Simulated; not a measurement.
Set up this calculation, as the native input.

```yaml
Task: single point
Functional: RPBE
Potentials_or_basis: all-electron LAPW, scalar-relativistic
Cutoff: 183 eV (chosen from the basis error)
Basis_error_allowed: 0.001 eV/atom
k_mesh: 8 × 8 × 8
Occupations: gaussian, width 0.1 eV
Spin: no spin polarisation
```

Crystal: LiHg.

```xyz
2
Lattice="3.2870 0.0000 0.0000 0.0000 3.2870 0.0000 0.0000 0.0000 3.2870" Properties=species:S:1:pos:R:3 pbc="T T T"
Hg    1.6435    1.6435    1.6435
Li    0.0000    0.0000    0.0000
```

One way to write it, as run:

input.yaml

```yaml
crystal:
  lattice:
    - [3.287, 0.0, 0.0]
    - [0.0, 3.287, 0.0]
    - [0.0, 0.0, 3.287]
  atoms:
    - { symbol: Hg, position: [0.5, 0.5, 0.5] }
    - { symbol: Li, position: [0.0, 0.0, 0.0] }
kpoints:
  mp_grid: { grid: [8, 8, 8] }
scf:
  occupations: { method: gaussian, width: 0.1 }
hamiltonian:
  xc: rpbe
  pseudopotentials: { kind: all_electron, lapw: { basis_error: 0.001 } }
output:
  forces: true
  stress: true
  eigenvalues: true
```

Potentials or basis: all-electron LAPW, scalar-relativistic.

Launch:

```bash
$ dft run input.yaml --threads 1 --pin off --max-ram 3072MiB --backend cpu --events-out ev --progress --plain --runs-dir out
```

It gave:

```
Pressure               : 4.1 GPa
Band gap on the k mesh : none (metal or under the smearing width)
```

Wall time 5.1 s on 1 thread of Arm Neoverse V2, on a shared host, peak memory 0.26 GiB.
